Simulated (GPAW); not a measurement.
# AlGaN2 (P-4m2) in GPAW: convergence with basis set

Aim: find how far basis set must go before the results for AlGaN2 settle, at PBE. This setting moves, with any that are tied to it; all else stays.

All numbers are computed with GPAW 26.7.0; they aren't measurements. Logs are shortened: lines on timing, memory, paths and dates and some standing lists are left out, and cuts for length are marked. The log counts tension as positive stress, the text compression.

## 1. The structure

Symmetry: P-4m2, No. 115, tetragonal system. Conventional cell: a = 3.141 Å, b = 3.141 Å, c = 4.424 Å, α = 90.00°, β = 90.00°, γ = 90.00°. Around Ga (site symmetry -4m2) lie 4 N at 1.95 Å. Al (site symmetry -4m2) has 4 N at 1.89 Å as nearest neighbours. N (site symmetry 2mm) is surrounded by 2 Al at 1.89 Å and 2 Ga at 1.95 Å.

The cell comes from a database or a generator and needn't be the stable form of this composition.

## 2. With basis set lcao:sz(dzp)

Contents of run.py:

```python
from ase.dft.bandgap import bandgap
from ase.io import read, write
from gpaw import GPAW

atoms = read('AlGaN2.xyz')

calc = GPAW(mode='lcao',
            h=0.16,
            basis='sz(dzp)',
            xc='PBE',
            kpts={'size': (7, 7, 5), 'gamma': True},
            occupations={'name': 'fermi-dirac', 'width': 0.05},
            convergence={'density': 1e-05, 'energy': 1e-05},
            maxiter=100,
            txt='gpaw.txt')
atoms.calc = calc
energy = atoms.get_potential_energy()
forces = atoms.get_forces()
calc.write('gs.gpw')
write('result.traj', atoms)
print(f'Energy: {energy:.6f} eV')
print('Forces (eV/A):')
print(forces.round(4))
print('Fermi level:', round(calc.get_fermi_level(), 4), 'eV')
print(f'Gap: {bandgap(calc)[0]:.4f} eV, direct: {bandgap(calc, direct=True)[0]:.4f} eV')
```

Contents of AlGaN2.xyz:

```xyz
4
Lattice="3.1408770487 0.0000000000 0.0000000000 0.0000000000 3.1408770487 0.0000000000 0.0000000000 0.0000000000 4.4238379400" Properties=species:S:1:pos:R:3 pbc="T T T"
Ga     0.0000000000      0.0000000000      0.0000000000
Al     1.5704385244      1.5704385244      2.2119189700
N      0.0000000000      1.5704385244      1.1578740638
N      1.5704385244      0.0000000000      3.2659638762
```

Potentials or basis: GPAW PAW data sets (gpaw-data 1.2.1), lcao:sz(dzp).

Started as:

```
$ OMP_NUM_THREADS=1 python run.py
```

It took 81 s on 1 thread of Arm Neoverse V1, shared host; peak memory 0.2 GiB.

What came out:

| Item | Value |
| --- | --- |
| Free energy | -24.2806 eV |
| Largest force | 0.264 eV/Å |
| Band gap on the k mesh | 2.90 eV, direct |

## 3. With basis set lcao:szp(dzp)

run.py: that of step 2 with these lines changed.

```diff
@@ -8,3 +8,3 @@
             h=0.16,
-            basis='sz(dzp)',
+            basis='szp(dzp)',
             xc='PBE',
```

AlGaN2.xyz is that of step 2.

Potentials or basis: GPAW PAW data sets (gpaw-data 1.2.1), lcao:szp(dzp).

Started as:

```
$ OMP_NUM_THREADS=1 python run.py
```

Run time: 6 min. Hardware: 1 thread of Arm Neoverse V1, shared host; peak memory 0.24 GiB.

What came out:

```yaml
Free_energy: -25.4840 eV
Largest_force: 0.644 eV/Å
Band_gap_on_the_k_mesh: 3.25 eV, direct
```

## 4. With basis set lcao:dz(dzp)

run.py: that of step 3 with these lines changed.

```diff
@@ -8,3 +8,3 @@
             h=0.16,
-            basis='szp(dzp)',
+            basis='dz(dzp)',
             xc='PBE',
```

AlGaN2.xyz is that of step 3.

Potentials or basis: GPAW PAW data sets (gpaw-data 1.2.1), lcao:dz(dzp).

Started as:

```
$ OMP_NUM_THREADS=1 python run.py
```

It took 1.9 min on 1 thread of Arm Neoverse V1, shared host; peak memory 0.21 GiB.

What came out:

```yaml
Free_energy: -25.0729 eV
Largest_force: 0.450 eV/Å
Band_gap_on_the_k_mesh: 2.80 eV, direct
```

## 5. With basis set lcao:dzp

run.py: that of step 4 with these lines changed.

```diff
@@ -8,3 +8,3 @@
             h=0.16,
-            basis='dz(dzp)',
+            basis='dzp',
             xc='PBE',
```

AlGaN2.xyz is that of step 4.

Potentials or basis: GPAW PAW data sets (gpaw-data 1.2.1), lcao:dzp.

Started as:

```
$ OMP_NUM_THREADS=1 python run.py
```

It took 7.2 min on 1 thread of Arm Neoverse V1, shared host; peak memory 0.27 GiB.

The run converged. Its results:

```yaml
Free_energy: -25.7972 eV
Largest_force: 0.630 eV/Å
Band_gap_on_the_k_mesh: 2.92 eV, direct
```

## 6. With basis set fd

run.py: that of step 5 with these lines changed.

```diff
@@ -6,5 +6,4 @@
 
-calc = GPAW(mode='lcao',
+calc = GPAW(mode='fd',
             h=0.16,
-            basis='dzp',
             xc='PBE',
@@ -12,2 +11,3 @@
             occupations={'name': 'fermi-dirac', 'width': 0.05},
+            nbands=18,
             convergence={'density': 1e-05, 'energy': 1e-05},
```

AlGaN2.xyz is that of step 5.

Potentials or basis: GPAW PAW data sets (gpaw-data 1.2.1), fd.

Started as:

```
$ OMP_NUM_THREADS=1 python run.py
```

It took 56 s on 1 thread of Arm Neoverse V1, shared host; peak memory 0.32 GiB.

Results (log left out):

```
Free energy            : -26.9273 eV
Largest force          : 0.438 eV/Å
Band gap on the k mesh : 2.92 eV, direct
```

## 7. With basis set pw

run.py: that of step 6 with these lines changed.

```diff
@@ -2,3 +2,4 @@
 from ase.io import read, write
-from gpaw import GPAW
+from ase.units import GPa
+from gpaw import GPAW, PW
 
@@ -6,4 +7,3 @@
 
-calc = GPAW(mode='fd',
-            h=0.16,
+calc = GPAW(mode=PW(800),
             xc='PBE',
@@ -18,2 +18,3 @@
 forces = atoms.get_forces()
+stress = atoms.get_stress()
 calc.write('gs.gpw')
@@ -23,2 +24,3 @@
 print(forces.round(4))
+print('Stress (GPa):', (stress / GPa).round(3))
 print('Fermi level:', round(calc.get_fermi_level(), 4), 'eV')
```

AlGaN2.xyz is that of step 6.

Potentials or basis: GPAW PAW data sets (gpaw-data 1.2.1), pw.

Started as:

```
$ OMP_NUM_THREADS=1 python run.py
```

gpaw.txt:

```text
__  _  _
 | _ |_)|_||  |
 |__||  | ||/\| - 26.7.0

Input parameters:
  mode=PW(ecut=800.0),
  convergence={'density': 1e-05, 'energy': 1e-05},
  kpts=MonkhorstPack(size=(7, 7, 5), gamma=True),
  maxiter=100,
  nbands=18,
  occupations=Occupations(name='fermi-dirac', width=0.05),
  xc=XC(name='PBE')

Diagonalizing LCAO Hamiltonian
Converting LCAO to pw mode
   .-------.
  /|       |
 * |       |
 | | NAl   |
 | |       |
 |N.-------.
 |/       /
 Ga------*

Atoms  # Å, Bohr magnetons
|   | symbol |        x |        y |        z |    initial magnetic moments |
|---|--------|----------|----------|----------|-----------------------------|
| 0 |     Ga | 0.000000 | 0.000000 | 0.000000 | ( 0.0000,  0.0000,  0.0000) |
| 1 |     Al | 1.570439 | 1.570439 | 2.211919 | ( 0.0000,  0.0000,  0.0000) |
| 2 |      N | 0.000000 | 1.570439 | 1.157874 | ( 0.0000,  0.0000,  0.0000) |
| 3 |      N | 1.570439 | 0.000000 | 3.265964 | ( 0.0000,  0.0000,  0.0000) |

Unit cell  # Å
| periodic |        x |        y |        z |  lengths |    angles |
|----------|----------|----------|----------|----------|-----------|
|      yes | 3.140877 | 0.000000 | 0.000000 | 3.140877 | 90.000000 |
|      yes | 0.000000 | 3.140877 | 0.000000 | 3.140877 | 90.000000 |
|      yes | 0.000000 | 0.000000 | 4.423838 | 4.423838 | 90.000000 |

Number of symmetries: 8
Symmetry operations  # r_c * U_cc + t_c -> r_c
|   | kind |            matrix            |
|---|------|------------------------------|
| 0 |  E   |  1, 0, 0,  0, 1, 0,  0, 0, 1 |
| 1 |  σ   |  1, 0, 0,  0,-1, 0,  0, 0, 1 |
| 2 |  C2  |  0, 1, 0,  1, 0, 0,  0, 0,-1 |
| 3 |  S4  |  0, 1, 0, -1, 0, 0,  0, 0,-1 |
| 4 |  S4  |  0,-1, 0,  1, 0, 0,  0, 0,-1 |
| 5 |  C2  |  0,-1, 0, -1, 0, 0,  0, 0,-1 |
| 6 |  σ   | -1, 0, 0,  0, 1, 0,  0, 0, 1 |
| 7 |  C2  | -1, 0, 0,  0,-1, 0,  0, 0, 1 |

BZ-sampling:
  Number of BZ points: 245
  Number of IBZ points: 30

  Monkhorst-Pack size: [7, 7, 5]
  Monkhorst-Pack shift: [0, 0, 0]

K-points  # in reciprocal-cell coordinates
|     |                                coordinates |     weight |
|-----|--------------------------------------------|------------|
|   0 | (  0.00000000,   0.00000000,   0.00000000) | 0.00408163 |
|   1 | (  0.00000000,   0.00000000,   0.20000000) | 0.00816327 |
|   2 | (  0.00000000,   0.00000000,   0.40000000) | 0.00816327 |
|   3 | (  0.14285714,   0.00000000,   0.00000000) | 0.01632653 |
|   4 | (  0.14285714,   0.00000000,   0.20000000) | 0.03265306 |
|   5 | (  0.14285714,   0.00000000,   0.40000000) | 0.03265306 |
|   6 | (  0.14285714,   0.14285714,   0.00000000) | 0.01632653 |
|   7 | (  0.14285714,   0.14285714,   0.20000000) | 0.03265306 |
|   8 | (  0.14285714,   0.14285714,   0.40000000) | 0.03265306 |
|   9 | (  0.28571429,   0.00000000,   0.00000000) | 0.01632653 |
| ... |                                            |            |
|  29 | (  0.42857143,   0.42857143,   0.40000000) | 0.03265306 |

Plane wave coefficients: 2262
Cutoff: 800.0 eV

Spin-components: 1 (collinear spins)
Bands:           18
Projectors:      20
Spin-degeneracy: 2
Datatype:        complex128

Parallelization:
  kpt:    1
  domain: 1
  band:   1

Density:
  Valence electrons: 16.0
  Components: 1
  Grid points: [21 21 30]
  Charge: 0.0  # |e|

Potential:
  Grid points: [21 21 30]

species:
  Ga:
    name:    Gallium
    Z:       31.0
    valence: 3
    core:    28
    charge:  0.0  # [|e|]
    compensation charges:
      type: gauss
      rc: 0.37  # [Å]
      lmax: 2
    cutoffs:
      filter: 2.06  # [Å]
      core: 4.17  # [Å]
    projectors
    | kind |    occ | energy [eV] | rcut [Å] |
    |------|--------|-------------|----------|
    |   4s |  2.000 |      -8.945 |    1.164 |
    |   4p |  1.000 |      -2.580 |    1.164 |
    |    s |        |      18.266 |    1.164 |
    |    p |        |      24.631 |    1.164 |
    |    d |        |       0.000 |    1.164 |

    Using partial waves for Ga as LCAO basis

  Al:
    name:    Aluminium
    Z:       13.0
    valence: 3
    core:    10
    charge:  0.0  # [|e|]
    compensation charges:
      type: gauss
      rc: 0.34  # [Å]
      lmax: 2
    cutoffs:
      filter: 1.91  # [Å]
      core: 2.36  # [Å]
    projectors
    | kind |    occ | energy [eV] | rcut [Å] |
    |------|--------|-------------|----------|
    |   3s |  2.000 |      -7.753 |    1.085 |
    |   3p |  1.000 |      -2.712 |    1.085 |
    |    s |        |      19.459 |    1.085 |
    |    p |        |      24.499 |    1.085 |
    |    d |        |       0.000 |    1.085 |

    Using partial waves for Al as LCAO basis

  N:
    name:    Nitrogen
    Z:       7.0
    valence: 5
    core:    2
    charge:  0.0  # [|e|]
    compensation charges:
      type: gauss
      rc: 0.18  # [Å]
      lmax: 2
    cutoffs:
      filter: 1.11  # [Å]
      core: 0.96  # [Å]
    projectors
    | kind |    occ | energy [eV] | rcut [Å] |
    |------|--------|-------------|----------|
    |   2s |  2.000 |     -18.583 |    0.603 |
    |   2p |  3.000 |      -7.089 |    0.529 |
    |    s |        |       8.629 |    0.603 |
    |    p |        |      20.123 |    0.529 |
    |    d |        |       0.000 |    0.577 |

    Using partial waves for N as LCAO basis

Reference energy: -62451.537802  # eV

eigensolver:
  PPCG
  Converge bands: occupied
  niter=2

density mixing:
  MSR1-Mixer
  Pratt-step length: 0.05
  Maximum mixing coefficient: 0.75
  Old densities: 10
  SVD Regularization: 0.005
  Good broyden scale: 1.0
  Trust region scale: 1.0
  Backstep threshold: 4.0
  History deletion threshold: 6.0
  Fourier metric: weight=20.0, sigma=0.015

occupation numbers:
  Fermi-Dirac:
    width: 0.0500  # eV

poisson solver:
  ecut: 6400.0  # eV

xc functional:
  name: PBE with 2 nearest neighbor stencil

convergence criteria:
- Maximum integral of absolute [dens]ity change: 1e-05 electrons / valence electron
- Maximum [total energy] change in last 3 cyles: 1e-05 eV / valence electron
- Maximum integral of absolute [eigenst]ate change: 4e-08 eV^2 / valence electron
maximum number of iterations: 100

SCF iterations
|iter     | |      energy | eigst |  dens |
|---------|-|-------------|-------|-------|
|iter:   1| |  -30.869065 | -0.13 |       |
|iter:   2| |  -29.808347 | -1.84 | -0.55 |
|iter:   3| |  -26.863032 | -0.59 | -0.61 |
|iter:   4| |  -26.871051 | -2.86 | -1.26 |
|iter:   5| |  -26.878169 | -3.36 | -1.54 |
|iter:   6| |  -26.878270 | -5.13 | -2.73 |
|iter:   7| |  -26.878295c| -6.19 | -3.10 |
|iter:   8| |  -26.878296c| -7.51c| -3.82 |
|iter:   9| |  -26.878296c| -7.61c| -4.56 |
|iter:  10| |  -26.878296c| -8.57c| -5.25c|

Converged in 10 steps
Energy contributions relative to reference atoms: (reference = -62451.537802)

Energy contributions:
  Kinetic:          52.608602
  Coulomb:         -46.017087
  Zero:              0.229472
  External:          0.000000
  Xc:              -33.699284
  Entropy:          -0.000000
  Spinorbit:         0.000000
  ----------------------------
  Free energy:     -26.878296
  Extrapolated:    -26.878296

dipole moment: (-15.710347, -15.710347, -11.157475)  # |e|*Ang

Fermi level: 7.255
Eigenvalues  # (at kpt = [0.000, 0.000, 0.000])
| band index |      eig [eV] | occ [0-2] |
|------------|---------------|-----------|
|          0 |        -9.226 |     2.000 |
|          1 |        -6.353 |     2.000 |
|          2 |         0.679 |     2.000 |
|          3 |         3.946 |     2.000 |
|          4 |         3.946 |     2.000 |
|          5 |         6.015 |     2.000 |
[... 8 lines left out ...]
|         14 |        19.022 |     0.000 |
|         15 |        21.170 |     0.000 |
|        ... |               |           |
|         17 |        24.493 |     0.000 |

Gap: 2.917 eV
Transition (v -> c):
  (s=0, k=0, n=7, [0.00, 0.00, 0.00]) -> (s=0, k=0, n=8, [0.00, 0.00, 0.00])
No difference between direct/indirect transitions

Forces  # eV/Ang
|        x |       y |        z |
|----------|---------|----------|
|  0.00000 | 0.00000 |  0.00000 |  # Ga   0
|  0.00000 | 0.00000 |  0.00000 |  # Al   1
| -0.00000 | 0.00000 |  0.45887 |  # N    2
|  0.00000 | 0.00000 | -0.45887 |  # N    3

Stress tensor  # eV/Ang^3
|         x |         y |         z |
|-----------|-----------|-----------|
| -0.058741 |  0.000000 |  0.000000 |
|  0.000000 | -0.058741 |  0.000000 |
|  0.000000 |  0.000000 | -0.060731 |

# Writing to gs.gpw (mode='')
```

Wall time 22 s (1 thread of Arm Neoverse V1, shared host); peak memory 0.18 GiB.

Results:

```yaml
Free_energy: -26.8783 eV
Pressure: 9.5 GPa
Largest_force: 0.459 eV/Å
Band_gap_on_the_k_mesh: 2.92 eV, direct
```

## 8. Summary

```tsv
basis set	energy less the tightest run, at zero smearing (meV/atom)	largest force (eV/Å)	gap on the mesh (eV)	SCF cycles	CPU time (s)	peak memory (GiB)
lcao:sz(dzp)	649.42	0.264	2.901	9	81	0.2
lcao:szp(dzp)	348.57	0.644	3.250	10	360	0.24
lcao:dz(dzp)	451.36	0.450	2.797	9	120	0.21
lcao:dzp	270.29	0.630	2.919	10	430	0.27
fd	-12.26	0.438	2.922	13	56	0.32
pw	0.00	0.459	2.917	10	22	0.18
```

Against the tightest run, the gap on the mesh stays within 0.01 eV from lcao:dzp on. Not settled before the last step: the energy (to 1 meV/atom), the largest force (to 0.005 eV/Å). The tightest run that finished is the yardstick and may itself not be fully converged.
